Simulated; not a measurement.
What is wrong with this input? (CaSn)

Someone meant to compute CaSn with PBE, plane waves and PAW and wrote this input.

```yaml
crystal:
  lattice:
    - [2.4137587036, -5.7536516561, 0.0]
    - [2.4137587036, 5.7536516561, 0.0]
    - [0.0, 0.0, 4.38320957]
  atoms:
    - { symbol: Ca, position: [0.1333139, 0.8666861, 0.25] }
    - { symbol: Ca, position: [0.8666861, 0.1333139, 0.75] }
    - { symbol: Sn, position: [0.4156536, 0.5843464, 0.25] }
    - { symbol: Sn, position: [0.5843464, 0.4156536, 0.75] }
basis:
  ecutwfc: 90
kpoints:
  mp_grid: { grid: [10, 10, 10] }
hamiltonian:
  xc: pbe
scf:
  occupations: { method: gaussian, width: 0.1 }
output:
  forces: true
  stress: true
  eigenvalues: true
```

The program printed (HF is the Harris–Foulkes energy, dr2 the density residual in eV):

```text
Warning: basis.ecutwfc = 90 eV is below the records' recommended 420 eV, and the density's cutoff is lower with it unless basis.ecutrho_ratio is high enough to keep the records' density cutoff: compare with a run at a higher cutoff
Pseudopotential: Ca, paw, valence charge 10, recommended cutoff 420 eV (normal)
Pseudopotential: Sn, paw, valence charge 14, recommended cutoff 420 eV (normal)
Crystal: 4 atoms, lattice volume = 121.747 Å³
Basis set: ecut = 90 eV, 229 PW (Γ), exchange–correlation on 40×40×30 points (8 copies of the dense FFT grid, shifted against one another)
Bands: 29, of which v1, the nominal top of the filled ones, is band 24 counted from 1 (23 counted from 0)
Symmetry: 8 space group operations
Space group: Cmcm (ITA 63), of the structure as read, at distance tolerance 5.0e-5 Å
k-points: 186 of 1000
Initial density: superposition of atomic densities, corrected by the library's trained network
SCF iter   1: HF=-15217.724682 eV  Δρ=7.11e-1  dr2=4.96e2
SCF iter   2: HF=-15025.292657 eV  Δρ=3.61e-1  dr2=1.10e2
SCF iter   3: HF=-14975.336701 eV  Δρ=5.57e-2  dr2=9.06e0
SCF iter   4: HF=-14976.399624 eV  Δρ=7.69e-2  dr2=7.17e0
   ...
SCF iter  12: HF=-14969.572151 eV  Δρ=3.24e-5  dr2=1.37e-6
SCF iter  13: HF=-14969.572151 eV  Δρ=1.00e-5  dr2=1.19e-7
SCF iter  14: F=-14969.572151 eV  HF=-14969.572151 eV  Δρ=3.40e-6  dr2=1.29e-8
SCF 1 converged in 14 iterations: F = -14969.572151 eV  dr2 = 1.29e-8
SCF converged after 14 iterations
Free energy (F): -14969.572151 eV
E sigma→0 (E₀):  -14969.569269 eV
Entropy (-TS):   -0.005764 eV (-1.441 meV/atom)
Fermi energy:    7.403636 eV
--- Forces (eV/Å), atoms counted from 1 ---
  atom   1  Ca     0.00000000     1.12524077     0.00000000
  atom   2  Ca    -0.00000000    -1.12524077     0.00000000
  atom   3  Sn    -0.00000000    -2.45997381     0.00000000
  atom   4  Sn     0.00000000     2.45997381     0.00000000
--- Stress (GPa, compression-positive) ---
      -47.706208       0.000000       0.000000
        0.000000     -43.424024      -0.000000
        0.000000      -0.000000     -49.135623
  P = ⅓ Tr σ = -46.7553 GPa (-467.553 kbar)
```

Question: Which fault does the input hold?
A. Lattice vectors in bohr read as angstrom
B. Spin-orbit coupling without non-collinear spin
C. Cartesian positions typed as fractional ones
D. A cutoff far under the potentials' need
E. An SCF threshold too tight for the iterations allowed

Answer: D. The plane waves can't represent the pseudo-wavefunctions. The cure is the recommended cutoff.

The change to the input:

```diff
 basis:
-  ecutwfc: 90
+  ecutwfc: 420
```

With the mended input the run converges and gives no gap, a largest force of 0.172 eV/Å. The faulty run's energy lay 179 eV per atom higher.

Run times: of two timed runs behind this (PBE single point; inputs of 4 atoms), the shorter took 2.4 s of wall time and the longer 9.7 s, on 2 threads (processor not recorded). The program was a development build.
